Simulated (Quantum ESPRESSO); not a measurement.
MgAu:

```xyz
2
Lattice="3.2590 0.0000 0.0000 0.0000 3.2590 0.0000 0.0000 0.0000 3.2590" Properties=species:S:1:pos:R:3 pbc="T T T"
Au    0.0000    0.0000    0.0000
Mg    1.6295    1.6295    1.6295
```

* Program: Quantum ESPRESSO 7.5
* Task: single point
* Functional: PBEsol
* Potentials or basis: GBRV 1.5 PBEsol
* Cutoff: 612 eV
* Density cutoff: 4898 eV
* k mesh: 8 × 8 × 8
* Occupations: fermi-dirac, width 0.05 eV
* Spin: no spin polarisation

On this cell: pressure -0.1 GPa; largest force zero by symmetry; band gap on the k mesh none (metal or under the smearing width).

The same run follows on a disturbed copy (atoms moved at random, drawn with an rms of 0.05 Å):

```
CELL_PARAMETERS angstrom
3.25900 0.00000 0.00000
0.00000 3.25900 0.00000
0.00000 0.00000 3.25900
ATOMIC_POSITIONS crystal
Au 0.02195 0.02214 0.99012
Mg 0.49242 0.51560 0.50015
```

Problem. What does the disturbed cell give?

Solution. The energy (extrapolated to zero smearing) moves by +8.9 meV/atom; pressure 0.3 GPa; largest force 0.345 eV/Å; band gap on the k mesh none (metal or under the smearing width).

Forces on the atoms (eV/Å):
```
Au  -0.319 -0.073  0.111
Mg   0.319  0.073 -0.111
```

Stress tensor (GPa, compression positive):
```
 0.12  0.13 -0.20
 0.13  0.36 -0.05
-0.20 -0.05  0.34
```

Timing: of two timed runs behind this (PBEsol single point; inputs of 2 atoms), the shorter took 15 s of wall time and the longer 49 s, on 2 MPI ranks of Arm Neoverse V1. Launch command of the longer: `OMP_NUM_THREADS=1 mpirun -n 2 pw.x -nk 2 -in pw.in > pw.out`. The hosts were shared with other jobs.
